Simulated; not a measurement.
Levels of theory for PbIF (P4/nmm)

All numbers come from a plane-wave code. No magnetic order; the structure comes from an open crystallographic database, the properties from the calculation.

The cell is a 6-atom cell of PbIF from a published structure; cell and atoms were relaxed with r2SCAN+rVV10. Space group P4/nmm (No. 129), tetragonal; conventional cell a = 4.211 Å, c = 8.893 Å, 26.29 Å³ an atom. Around Pb lie 4 F at 2.55 Å and 4 I at 3.36 Å; around I lie 4 Pb at 3.36 Å; around F lie 4 Pb at 2.55 Å.

```xyz
6
Lattice="4.2113 0.0000 0.0000 0.0000 4.2113 0.0000 0.0000 0.0000 8.8930" Properties=species:S:1:pos:R:3 pbc="T T T"
Pb    2.1057    0.0000    1.4304
Pb    0.0000    2.1057    7.4625
I     2.1057    0.0000    5.9164
I     0.0000    2.1057    2.9766
F     0.0000    0.0000    0.0000
F     2.1057    2.1057    0.0000
```

Band edges at fixed r2SCAN+rVV10 geometry:
```
   level  k mesh  gap (eV)    kind  edges  least direct gap (eV)
     LDA   6×6×4      1.61  direct      Z                   1.61
     PBE   6×6×4      1.81  direct      Z                   1.81
 PBE+SOC   6×6×4      1.46  direct      Z                   1.46
  r2SCAN   6×6×4      2.18  direct      Z                   2.18
 r2SCANh   4×4×2      2.70  direct      Z                   2.70
   HSE06   4×4×2      2.62  direct      Z                   2.62
DDH-PBE0   4×4×2      2.79  direct      Z                   2.79
    PBE0   4×4×2      3.28  direct      Z                   3.28
```
PBE: smearing of 0.02 eV; the others have fixed occupations.
Wave cutoffs: 420 eV, 500 eV (r2SCAN, r2SCANh).

With HSE06 the gap is 2.62 eV and direct, at Z. Spin-orbit coupling changes the PBE gap by -0.36 eV, to 1.46 eV.

r2SCAN covers 45 % of the step from PBE to HSE06. For gaps to 0.1 eV, spin-orbit coupling (up to 0.36 eV here) has to be included. All these functionals give a gap of the same kind, direct.

r2SCAN (ground state on 6×6×2): ε∞: 6.04 along x and y, 4.35 along z. Born charges, averaged over directions: Pb +3.80, I -1.72, F -2.09 e. PBE (ground state on 6×6×2): ε∞: 6.59 along x and y, 4.66 along z. Born charges, averaged over directions: Pb +3.80, I -1.71, F -2.08 e.

Only the levels marked +SOC include spin-orbit coupling.

The meshes of the hybrids are coarse, so their gaps aren't converged to the digits shown.

Timing: 12 timed runs behind this (inputs of 6 atoms) took 6.1 s to 2.9 min of wall time each (median 59 s), on 2 threads of AMD EPYC 7R13 (Zen 3), plus one NVIDIA H100 GPU for 5 of the runs. For example: LDA single point, 6.1 s on 2 threads; PBE band structure, 12 s on 2 threads; r2SCAN single point, 14 s on 2 threads; HSE06 single point, 62 s on one NVIDIA H100 GPU, with 2 threads; r2SCANh single point, 74 s on one NVIDIA H100 GPU, with 2 threads; r2SCAN+rVV10 relaxation, 99 s on 2 threads. Launch command of the longest: `dft run input.yaml --threads 2 --pin off --max-ram 29491MiB --backend cpu --events-out ev --progress --plain --runs-dir out`. This isn't a like-for-like benchmark. The hosts were shared, and the program was a development build.
